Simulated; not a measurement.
The geometry is COD entry 1010041, unchecked; take it as a test cell.

SbPt: DFT, PBE, all-electron LAPW, scalar-relativistic.

```yaml
crystal:
  lattice:
    - [4.1299978706, 0.0, 0.0]
    - [-2.0649989353, 3.5766830735, 0.0]
    - [0.0, 0.0, 5.472]
  atoms:
    - { symbol: Sb, position: [0.3333333333, 0.6666666667, 0.25] }
    - { symbol: Sb, position: [0.6666666667, 0.3333333333, 0.75] }
    - { symbol: Pt, position: [0.0, 0.0, 0.0] }
    - { symbol: Pt, position: [0.0, 0.0, 0.5] }
kpoints:
  mp_grid: { grid: [10, 10, 7] }
  band_path:
    path:
      - [0.0, 0.0, 0.0]
      - [0.5, 0.0, 0.0]
      - [0.3333333333, 0.3333333333, 0.0]
      - [0.0, 0.0, 0.0]
      - [0.0, 0.0, 0.5]
      - [0.5, 0.0, 0.5]
      - [0.3333333333, 0.3333333333, 0.5]
      - [0.0, 0.0, 0.5]
      - [0.5, 0.0, 0.5]
    npoints: 8
scf:
  occupations: { method: fermi_dirac, width: 0.05 }
hamiltonian:
  xc: pbe
  pseudopotentials: { kind: all_electron, lapw: { basis_error: 0.0005 } }
output:
  forces: true
  stress: true
  eigenvalues: true
  populations: true
  dos: { projected: true, de: 0.2, e_range: [-14, 8] }
```

Output:

```
Sb: projections on atomic orbitals take those of the free atom 1s2 2s2 2p6 3s2 3p6 3d10 4s2 4p6 4d10 5s2 5p3, of charge +0.00 (hamiltonian.pseudopotentials.projection_atoms)
Pt: projections on atomic orbitals take those of the free atom 1s2 2s2 2p6 3s2 3p6 3d10 4s2 4p6 4d10 4f14 5s2 5p6 5d9 6s1, of charge +0.00 (hamiltonian.pseudopotentials.projection_atoms)
LAPW: plane waves up to 8.870 Å⁻¹, error target 5.0e-4 eV per atom; small_component_spin mean_spin; Sb in spheres of 1.368 Å, 23 of its electrons in bands, Dirac shells []; Pt in spheres of 1.368 Å, 42 of its electrons in bands, Dirac shells []
Engine: dft
Pseudopotentials: kind: all_electron
Pseudopotential: Sb, LAPW, valence charge 23, Koelling and Harmon's equation, gaussian nucleus
Pseudopotential: Pt, LAPW, valence charge 42, Koelling and Harmon's equation, gaussian nucleus
Functional definition: PBE
  parameter kappa = 0.804
  parameter beta = 0.06672455060314922
  exchange = pbe_x(kappa = kappa, mu = beta*pi^2/3)
  correlation = pbe_c(beta = beta)
Crystal: 4 atoms, lattice volume = 80.831 Å³
Basis set: ecut = 299.77166244505827 eV, 957 PW (Γ), exchange–correlation at level 2
Bands: 78, of which v1, the nominal top of the filled ones, is band 65 counted from 1 (64 counted from 0)
Symmetry: 24 space group operations
Space group: P63/mmc (ITA 194), of the structure as read, at distance tolerance 4.3e-5 Å
k-points: 56 of 700
Non-local potential: Sb, projectors of the file, none
Non-local potential: Pt, projectors of the file, none
Initial density: superposition of atomic densities (chi_scale 0.1, normalization cell, long waves kept (reshape's long-wave potential 0.00 eV rms))
Initial wavefunctions: plane waves of lowest kinetic energy (no species holds an atomic orbital)
Functional: x = pbe(κ = 0.804, μ = 0.2195149727645171), c = pbe(β = 0.06672455060314922)
iter 1 solved again at ethr=1.98e-4 eV; its pass at ethr=1.00e-1 eV (dr2=2.58e-1 eV) is discarded
SCF iter   1: F=—  HF=-1354652.969055 eV  |F-HF|=—  |Δ(HF+E_count)|=         —  Δρ=2.32e-2  dr2=2.59e-1  ethr=1.98e-4  ⟨swp⟩=2.9  Hψ=28091  notcnv=0
preconditioner: auto → LDOS  [metal: Δε(μ)=0.043 eV  Ē_g=21.296 eV  σ=0.050 eV  W_gap=0.21  n_scr=34 (ndim 8)  ℏωp=29.2 eV  f_vac=0.068  D(μ)=1.71/eV (n_scr^D=8)  β→1.0]
SCF iter   2: F=—  HF=-1354652.817243 eV  |F-HF|=—  |Δ(HF+E_count)|=   1.52e-1  Δρ=7.57e-3  dr2=6.61e-2  ethr=1.98e-4  ⟨swp⟩=2.9  Hψ=13595  notcnv=0
iter 3 solved again at ethr=3.51e-6 eV; its pass at ethr=5.09e-5 eV (dr2=4.56e-3 eV) is discarded
SCF iter   3: F=—  HF=-1354652.534067 eV  |F-HF|=—  |Δ(HF+E_count)|=   2.83e-1  Δρ=2.82e-3  dr2=4.56e-3  ethr=3.51e-6  ⟨swp⟩=2.0  Hψ=22618  notcnv=0
SCF iter   4: F=—  HF=-1354652.514395 eV  |F-HF|=—  |Δ(HF+E_count)|=         —  Δρ=9.39e-4  dr2=4.51e-4  ethr=3.51e-6  ⟨swp⟩=2.0  Hψ=12695  notcnv=0
the basis was enlarged: its passes take 1.1 MiB over the memory plan, 1 of 1 planned eigensolver slots
SCF iter   5: F=—  HF=-1354652.514185 eV  |F-HF|=—  |Δ(HF+E_count)|=   2.11e-4  Δρ=2.25e-4  dr2=2.79e-5  ethr=3.47e-7  ⟨swp⟩=2.2  Hψ=12708  notcnv=0
SCF iter   6: F=—  HF=-1354652.514208 eV  |F-HF|=—  |Δ(HF+E_count)|=   2.36e-5  Δρ=3.83e-5  dr2=7.44e-7  ethr=2.15e-8  ⟨swp⟩=3.0  Hψ=13096  notcnv=0
SCF iter   7: F=-1354652.514207 eV  HF=-1354652.514207 eV  |F-HF|=8.45e-8  |Δ(HF+E_count)|=   1.16e-6  Δρ=1.06e-5  dr2=5.41e-8  ethr=5.72e-10  ⟨swp⟩=3.0  Hψ=13362  notcnv=0
SCF 1 converged in 7 iterations: F = -1354652.514207 eV  dr2 = 5.41e-8
NSCF: frozen V_eff on 65 k-points
SCF converged after 7 iterations
Free energy (F): -1354652.514207 eV
Harris-Foulkes:  -1354652.514207 eV  (|F-HF|=8.45e-8)
Internal energy: -1354652.500640 eV  (E = F + TS)
E sigma→0 (E₀):  -1354652.507424 eV
Entropy (-TS):   -0.013567 eV (-3.392 meV/atom)
Fermi energy:    20.896208 eV
--- Per-component energies (eV) ---
  E_band       = -8761.676231
  E_kinetic    = 1509532.697675
  E_xc         = -28680.596878
  E_electrostatic = -2835504.601437  (all electrons and nuclei)
  E_smearing   = -0.013567  (= −TS)
  E_closure    = 0.000000  (closes the sum)
  E_atoms      = -1354630.564625  (free atoms, spherical and without spin; not in F)
  Σ components = -1354652.514207   (vs F -1354652.514207, Δ=0.00e0)
  Basis errors (estimates in eV, not in F): energy 1.5e-4 per atom: plane waves 1.3e-4 (7.0e-5 summed), levels above the bands 1.7e-97, relativity 1.2e-8, radial functions 2.3e-5, core shells 1.6e-7; eigenvalues (radial functions only) 1.1e-6; not estimated: angular momenta, meshes, grids; target (lapw.basis_error) 5.0e-4; muffin-tin radii Sb 1.368 Å, Pt 1.368 Å
--- Forces (eV/Å), atoms counted from 1 ---
  atom   1  Sb     0.00000000    -0.00000000     0.00000000
  atom   2  Sb     0.00000000     0.00000000     0.00000000
  atom   3  Pt    -0.00000000     0.00000000     0.00000000
  atom   4  Pt    -0.00000000     0.00000000     0.00000000
  max |Σ_I F_I| component: 1.16e-18 eV/Å
--- Stress (GPa, compression-positive) ---
        8.634325      -0.000000       0.000000
        0.000000       8.634325       0.000000
        0.000000       0.000000       8.644223
  P = ⅓ Tr σ = 8.6376 GPa (86.376 kbar)
--- Band table (eV; the first three rows and the last of 56) ---
  k-point 0: bands = ["-282.7212", "-282.7212", "-282.7212", "-282.7212", "-282.6990", "-282.6990", "-282.6737", "-282.6737", "-282.6737", "-282.6737", "-123.8909", "-123.8909", "-77.9481", "-77.9344", "-76.8641", "-76.8641", "-76.8640", "-76.8640", "-76.8632", "-76.8630", "-46.4712", "-46.4698", "-46.4431", "-46.4431", "-46.4418", "-46.4418", "-46.4409", "-46.4409", "-46.4211", "-46.4211", "-46.4204", "-46.4204", "-46.4120", "-46.4104", "-32.4157", "-32.1862", "-32.1862", "-32.1575", "-32.1575", "-32.1205", "-8.7020", "-8.7020", "-8.6929", "-8.6929", "-8.6863", "-8.6863", "-8.6767", "-8.6717", "-8.6640", "-8.6640", "7.9048", "11.8646", "13.8139", "14.8170", "14.8170", "14.9132", "16.3531", "16.3531", "17.2350", "17.2350", "18.6769", "18.6769", "20.7883", "20.7883", "21.6269", "23.2253", "23.3014", "24.5089", "24.5089", "24.6786", "26.2239", "26.2239", "28.9307", "28.9307", "29.0520", "30.1099", "31.1966", "31.4984"]
  k-point 1: bands = ["-282.7212", "-282.7212", "-282.7212", "-282.7212", "-282.6990", "-282.6990", "-282.6737", "-282.6737", "-282.6737", "-282.6737", "-123.8909", "-123.8909", "-77.9474", "-77.9350", "-76.8641", "-76.8641", "-76.8640", "-76.8640", "-76.8632", "-76.8630", "-46.4711", "-46.4699", "-46.4431", "-46.4431", "-46.4417", "-46.4417", "-46.4409", "-46.4409", "-46.4210", "-46.4210", "-46.4205", "-46.4205", "-46.4120", "-46.4104", "-32.4013", "-32.1848", "-32.1848", "-32.1589", "-32.1589", "-32.1354", "-8.7010", "-8.7010", "-8.6930", "-8.6930", "-8.6858", "-8.6858", "-8.6764", "-8.6719", "-8.6655", "-8.6655", "8.0134", "11.3146", "14.4355", "14.9053", "14.9053", "15.0662", "16.4252", "16.4252", "17.0705", "17.0705", "18.3981", "18.3981", "21.0444", "21.1795", "21.1795", "22.4772", "23.7711", "24.4190", "24.4190", "25.2293", "26.3070", "26.3070", "28.4420", "28.6245", "28.6245", "29.9102", "30.9316", "32.0174"]
  k-point 2: bands = ["-282.7212", "-282.7212", "-282.7212", "-282.7212", "-282.6990", "-282.6990", "-282.6737", "-282.6737", "-282.6737", "-282.6737", "-123.8909", "-123.8909", "-77.9455", "-77.9370", "-76.8641", "-76.8641", "-76.8640", "-76.8640", "-76.8632", "-76.8631", "-46.4709", "-46.4701", "-46.4431", "-46.4431", "-46.4416", "-46.4416", "-46.4410", "-46.4410", "-46.4209", "-46.4209", "-46.4206", "-46.4206", "-46.4117", "-46.4107", "-32.3609", "-32.1808", "-32.1808", "-32.1769", "-32.1629", "-32.1629", "-8.6985", "-8.6985", "-8.6934", "-8.6934", "-8.6840", "-8.6840", "-8.6756", "-8.6725", "-8.6695", "-8.6695", "8.3348", "10.4057", "15.1641", "15.1641", "15.4842", "15.4916", "16.6359", "16.6359", "16.6385", "16.6385", "17.8901", "17.8901", "20.0743", "21.2412", "21.9856", "21.9856", "24.1277", "24.1277", "24.6176", "25.9345", "26.5354", "26.5354", "27.6703", "27.9853", "27.9853", "28.4335", "31.7304", "32.5819"]
  k-point 55: bands = ["-282.7212", "-282.7212", "-282.7212", "-282.7212", "-282.6990", "-282.6990", "-282.6737", "-282.6737", "-282.6737", "-282.6737", "-123.8909", "-123.8909", "-77.9428", "-77.9397", "-76.8641", "-76.8641", "-76.8640", "-76.8640", "-76.8632", "-76.8632", "-46.4706", "-46.4703", "-46.4431", "-46.4431", "-46.4414", "-46.4414", "-46.4412", "-46.4412", "-46.4208", "-46.4208", "-46.4207", "-46.4207", "-46.4114", "-46.4110", "-32.3019", "-32.2363", "-32.1769", "-32.1764", "-32.1704", "-32.1700", "-8.6923", "-8.6909", "-8.6901", "-8.6871", "-8.6860", "-8.6846", "-8.6827", "-8.6786", "-8.6625", "-8.6625", "10.5967", "10.6451", "14.3643", "14.7813", "14.9926", "15.4966", "16.1686", "16.3149", "16.9124", "17.3368", "17.3950", "17.5240", "18.4779", "18.6558", "19.1208", "19.4234", "24.4267", "25.0123", "26.2167", "26.4686", "27.3833", "27.8599", "29.3034", "29.5664", "30.0766", "30.4372", "31.8624", "32.2559"]
--- Löwdin populations: 4 sites ---
  site symbol       q [e]
     0     Sb     50.9946
     1     Sb     50.9946
     2     Pt     77.8336
     3     Pt     77.8336
  spilling = 0.001332 (of n_electrons = 258.000000)
```

populations.tsv:

```
# site	symbol	l	j	q
# orbitals = lowdin
# n_electrons = 258.000000
# spilling = 0.001332
# projection_atom_Sb: 1s2 2s2 2p6 3s2 3p6 3d10 4s2 4p6 4d10 5s2 5p3
# projection_atom_Pt: 1s2 2s2 2p6 3s2 3p6 3d10 4s2 4p6 4d10 4f14 5s2 5p6 5d9 6s1
0	Sb	0_1S	-	2.000000
0	Sb	0_2S	-	1.999982
0	Sb	0_3S	-	1.999724
0	Sb	0_4S	-	1.996168
0	Sb	0_5S	-	1.748878
0	Sb	1_2P	-	6.000000
0	Sb	1_3P	-	5.999974
0	Sb	1_4P	-	5.997201
0	Sb	1_5P	-	3.254813
0	Sb	2_3D	-	10.000000
0	Sb	2_4D	-	9.997829
1	Sb	0_1S	-	2.000000
1	Sb	0_2S	-	1.999982
1	Sb	0_3S	-	1.999724
1	Sb	0_4S	-	1.996168
1	Sb	0_5S	-	1.748878
1	Sb	1_2P	-	6.000000
1	Sb	1_3P	-	5.999974
1	Sb	1_4P	-	5.997201
1	Sb	1_5P	-	3.254813
1	Sb	2_3D	-	10.000000
1	Sb	2_4D	-	9.997829
2	Pt	0_1S	-	2.000000
2	Pt	0_2S	-	1.999987
2	Pt	0_3S	-	1.999841
2	Pt	0_4S	-	1.998430
2	Pt	0_5S	-	1.977828
2	Pt	0_6S	-	0.809476
2	Pt	1_2P	-	6.000000
2	Pt	1_3P	-	5.999999
2	Pt	1_4P	-	5.999956
2	Pt	1_5P	-	5.995398
2	Pt	2_3D	-	10.000000
2	Pt	2_4D	-	9.999984
2	Pt	2_5D	-	9.052726
2	Pt	3_4F	-	13.999983
3	Pt	0_1S	-	2.000000
3	Pt	0_2S	-	1.999987
3	Pt	0_3S	-	1.999841
3	Pt	0_4S	-	1.998430
3	Pt	0_5S	-	1.977828
3	Pt	0_6S	-	0.809476
3	Pt	1_2P	-	6.000000
3	Pt	1_3P	-	5.999999
3	Pt	1_4P	-	5.999956
3	Pt	1_5P	-	5.995398
3	Pt	2_3D	-	10.000000
3	Pt	2_4D	-	9.999984
3	Pt	2_5D	-	9.052726
3	Pt	3_4F	-	13.999983
```

Timing: the run behind this (4 atoms in its input) took 2.9 min on one thread (processor not recorded). The program was a development build.
